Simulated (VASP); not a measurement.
# BaTe: equation of state with PBEsol

BaTe:

```
Ba Te
1.0
     0.00000    3.41000    3.41000
     3.41000    0.00000    3.41000
     3.41000    3.41000    0.00000
Ba Te
1 1
Direct
  0.00000 0.00000 0.00000
  0.50000 0.50000 0.50000
```

```json
{
  "Program": "VASP 6.6.1",
  "Task": "equation of state",
  "Functional": "PBEsol",
  "Potentials or basis": "VASP PAW PBE potentials, release 64 (Ba_sv, Te)",
  "Cutoff": "520 eV",
  "k mesh": "7 × 7 × 7",
  "Occupations": "fermi-dirac, width 0.05 eV",
  "Spin": "no spin polarisation",
  "Ladder": "free",
  "Further INCAR settings": "ALGO = Normal; EDIFF = 1e-07; NBANDS = 15"
}
```

```json
{
 "Equilibrium volume": "42.31 Å³/atom (rough: see the caveat)",
 "Bulk modulus": "32 GPa (rough)"
}
```

Energy against volume, from the lowest point:
```
volume (Å³/atom)  energy (meV/atom)
          37.273              74.44
          38.066              50.83
          38.859              32.31
          39.652              18.40
          40.445               8.64
          41.238               2.63
          42.031               0.00
```

All runs of the series together: 2.1 min on 1 thread of Intel(R) Xeon(R) Platinum 8488C (Sapphire Rapids), on a shared host.

Caveat: the minimum lies near or beyond the end of the volumes run; the PAW data sets were made with another functional, which shifts forces and pressure a little. The run has no spin-orbit coupling, so splittings on Ba, Te are missing.
